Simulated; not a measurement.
# SiO2 with phosphorus replacing Si — gradients around a point defect

Defect: phosphorus replacing Si, cell charge +1, 54 atoms; a supercell of SiO2 (quartz type, P3_121) built from a structure deposited in the COD, with the ions relaxed around the defect (PBE).

```cif
data_Si17PO36
_symmetry_space_group_name_H-M 'C2'
_symmetry_Int_Tables_number 5
_cell_length_a 8.5144
_cell_length_b 14.7474
_cell_length_c 10.8182
_cell_angle_alpha 90.000
_cell_angle_beta 90.000
_cell_angle_gamma 90.000
loop_
_atom_site_label
_atom_site_type_symbol
_atom_site_symmetry_multiplicity
_atom_site_Wyckoff_symbol
_atom_site_fract_x
_atom_site_fract_y
_atom_site_fract_z
P P 2 b 0.5000 0.3248 0.5000
Si2 Si 2 a 0.5000 0.3213 0.0000
Si3 Si 2 b 0.5000 0.9889 0.5000
Si4 Si 2 a 0.5000 0.9868 0.0000
Si5 Si 2 b 0.5000 0.6545 0.5000
Si6 Si 2 a 0.5000 0.6568 0.0000
Si7 Si 4 c 0.7330 0.0886 0.3313
Si8 Si 4 c 0.7323 0.0883 0.8329
Si9 Si 4 c 0.7353 0.7565 0.3316
Si10 Si 4 c 0.7343 0.7547 0.8342
Si11 Si 4 c 0.2359 0.9231 0.3333
Si12 Si 4 c 0.2315 0.9225 0.8354
O19 O 4 c 0.7942 0.0234 0.2203
O20 O 4 c 0.7987 0.0226 0.7221
O21 O 4 c 0.3022 0.1876 0.2283
O22 O 4 c 0.2967 0.1899 0.7225
O23 O 4 c 0.2893 0.8554 0.2246
O24 O 4 c 0.2902 0.8570 0.7222
O25 O 4 c 0.6378 0.9238 0.5551
O26 O 4 c 0.6374 0.9222 0.0557
O27 O 4 c 0.1340 0.0904 0.5603
O28 O 4 c 0.1378 0.0933 0.0576
O29 O 4 c 0.6276 0.2630 0.5554
O30 O 4 c 0.6380 0.2568 0.0545
O31 O 4 c 0.5687 0.0524 0.3899
O32 O 4 c 0.5686 0.0501 0.8888
O33 O 4 c 0.5767 0.7205 0.3953
O34 O 4 c 0.5672 0.7202 0.8884
O35 O 4 c 0.5670 0.3859 0.3966
O36 O 4 c 0.5655 0.3854 0.8887
```

One atom of each set is listed; the run and its k-mesh use a cell of 54 atoms with edges of 8.51, 8.51, 10.82 Å.

Method: Kohn–Sham DFT, PBE, plane waves and PAW, scalar-relativistic, 420 eV cutoff, Γ-centred 3×3×2 k-points, Fermi–Dirac smearing 0.01 eV, cell charge +1.

C_Q = eQV_zz/h, which is 24.18 MHz for Q = 1 b and V_zz = 10²¹ V/m²; η = (V_xx − V_yy)/V_zz.

Moments used: Q(17O) = -25.58 mb. A dash for C_Q marks nuclei without such a moment.

The last gradient column comes from a run on the pure host: its own cell of 9 atoms at the same lattice, PBE, 6×6×5 k-points, ions relaxed with PBE. Small differences can come from the two k-meshes.

(1) List the sites by distance from the defect with their parameters.

Answers

(1) The run is not spin-polarised.

```csv
site,atoms alike,distance (Å),V_zz (10²¹ V/m²),η,C_Q (MHz),V_zz (η) in the pure host
P,1,0.00,1.06,0.71,–,Si 0.63 (0.56)
O29,2,1.54,12.82,0.19,-7.93,9.34 (0.25)
O35,2,1.55,12.78,0.22,-7.90,9.34 (0.25)
Si11,2,3.06,3.37,0.12,–,0.63 (0.56)
Si9,2,3.07,3.59,0.33,–,0.63 (0.56)
O25,2,3.46,9.30,0.29,-5.75,9.34 (0.25)
O24,2,3.48,9.31,0.22,-5.76,9.34 (0.25)
O22,2,3.57,9.09,0.30,-5.62,9.34 (0.25)
O23,2,3.89,9.55,0.24,-5.91,9.34 (0.25)
O21,2,3.95,9.60,0.19,-5.94,9.34 (0.25)
O33,2,4.08,9.70,0.22,-6.00,9.34 (0.25)
O27,2,4.13,9.38,0.25,-5.80,9.34 (0.25)
O28,2,6.32,9.59,0.23,-5.93,9.34 (0.25)
Si6,1,7.30,0.89,0.34,–,0.63 (0.56)
```

The nearest sites are listed, then the nearest (where missing) and the farthest of each element: 14 of 30 sites, with |V_zz| up to 9.51 on the others.

Against the pure host, among the host's own atoms, the gradient tensor moves most on O29 at 1.54 Å, by 4.12 along its most changed direction (V_zz from 9.34 to 12.82); on Si6, the farthest listed (7.30 Å), it moves by 0.31. On Si11 and Si9 the largest value lies along another axis than in the host, so the two V_zz can't be compared directly.

The impurity has 4 O at 1.54–1.55 Å.

The defect repeats with the cell of 54 atoms, so it feels its images. O28 and Si6 lie about as near to a second image as to the first, so V_zz and η there (zeros too) aren't those beside a lone defect. The relaxation keeps the site symmetry 2 of the start, so the impurity can move only along its axis; a start off the site could end lower. A uniform background compensates the cell's charge.

The relaxation (6 steps) took 2.9 min of wall time (11 min of CPU time) and 3.3 GiB at its peak, on 4 threads of Intel Xeon Platinum 8488C (Sapphire Rapids) (x86_64; 4 cores open to the job, memory cap 8.0 GiB, no GPU), a shared host with a load of 0.6 a core.
